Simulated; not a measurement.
Computed with DFT PBE, scalar-relativistic, plane waves, PAW. All cells share a 420 eV cutoff and Γ-centred k meshes spaced about 0.3 Å⁻¹ or finer (0.25 for metals, 2π included). No spin polarisation.

Relaxed forms of BaMgF₄:

Cell 1.

```
CELL_PARAMETERS angstrom
4.74169 -2.02189 0.00000
4.74169 2.02189 0.00000
-2.66833 0.00000 5.69829
ATOMIC_POSITIONS crystal
Ba 0.80108 0.80108 0.41604
Mg 0.25800 0.25800 0.82639
F 0.76796 0.76796 0.83026
F 0.42028 0.42028 0.71377
F 0.27310 0.27310 0.14030
F 0.10059 0.10059 0.49807
```

Cell 2.

```
CELL_PARAMETERS angstrom
2.07246 -7.45470 0.00000
2.07246 7.45470 0.00000
0.00000 0.00000 5.91584
ATOMIC_POSITIONS crystal
Ba 0.15154 0.84847 0.95637
Ba 0.84847 0.15154 0.45637
Mg 0.58337 0.41663 0.50008
Mg 0.41663 0.58337 0.00008
F 0.69602 0.30398 0.68829
F 0.30398 0.69602 0.18829
F 0.66077 0.33923 0.22971
F 0.33923 0.66077 0.72971
F 0.52821 0.47179 0.81906
F 0.47179 0.52821 0.31906
F 0.07930 0.92070 0.51569
F 0.92070 0.07930 0.01569
```

Cell 3.

```
CELL_PARAMETERS angstrom
-4.00630 4.00630 3.63908
4.00630 -4.00630 3.63908
4.00630 4.00630 -3.63908
ATOMIC_POSITIONS crystal
Ba 0.00000 0.00000 0.00000
Ba 0.75000 0.25000 0.50000
Mg 0.50000 0.50000 0.00000
Mg 0.25000 0.75000 0.50000
F 0.50235 0.32639 0.17596
F 0.07639 0.40044 0.32404
F 0.15044 0.32639 0.82404
F 0.07639 0.75235 0.67596
F 0.24765 0.92361 0.32404
F 0.67361 0.49765 0.82404
F 0.59956 0.92361 0.67596
F 0.67361 0.84956 0.17596
```

Cell 4.

```
CELL_PARAMETERS angstrom
3.78569 -3.87535 0.00000
3.78569 3.87535 0.00000
0.00000 0.00000 3.55202
ATOMIC_POSITIONS crystal
Ba 0.00000 0.00000 0.00000
Mg 0.50000 0.50000 0.50000
F 0.24259 0.24259 0.50000
F 0.75741 0.75741 0.50000
F 0.66560 0.33440 0.00000
F 0.33440 0.66560 0.00000
```

**Question.** How do gap and energy differ between these forms?

**Answer.** Gaps on the mesh: 6.85 eV for cell 2, 6.41 eV for cell 3, 6.14 eV for cell 1, 5.78 eV for cell 4. Lowest in energy is cell 2; cell 3 lies 65 meV/atom higher, cell 1 lies 104 meV/atom higher and cell 4 lies 158 meV/atom higher. The lowest form also has the widest gap. Counting F atoms around Ba and Mg (those within 1.25 times the shortest such distance or 1.15 times the sum of covalent radii; a plus sign parts nearer from farther groups): cell 1 (Cm, 18.2 Å³/atom) has Ba 8, Mg 5; cell 2 (Cmc2_1, 15.2 Å³/atom) has Ba 9, Mg 6; cell 3 (zircon type, I4_1/amd, 19.5 Å³/atom) has Ba 8, Mg 4; cell 4 (Cmmm, 17.4 Å³/atom) has Ba 6, Mg 2+4.

Gaps are read on each cell's k mesh and can be smaller between its points; Kohn–Sham gaps at this level usually fall short of measured ones. With atoms moved at random, cell 1, cell 3 and cell 4 came back. Cell 2 had no clear such test and can be a saddle point. Some candidate types were left out of the draw beforehand, so a known form may be missing.

Wall times, where recorded: PBE cell relaxation (4 runs, 6 to 12 atoms), 35 s to 8 min each on one thread; PBE phonon run, 4 min on 3 threads. They ran on Intel Xeon 6975P-C (Granite Rapids). Launch command of the longest: `dft run input.yaml --threads 1 --pin off --max-ram 2560MiB --backend cpu --events-out ev --progress --plain --runs-dir out`. Each time covers all that its run computed. The hosts were shared, so the times are rough. The program was a development build.
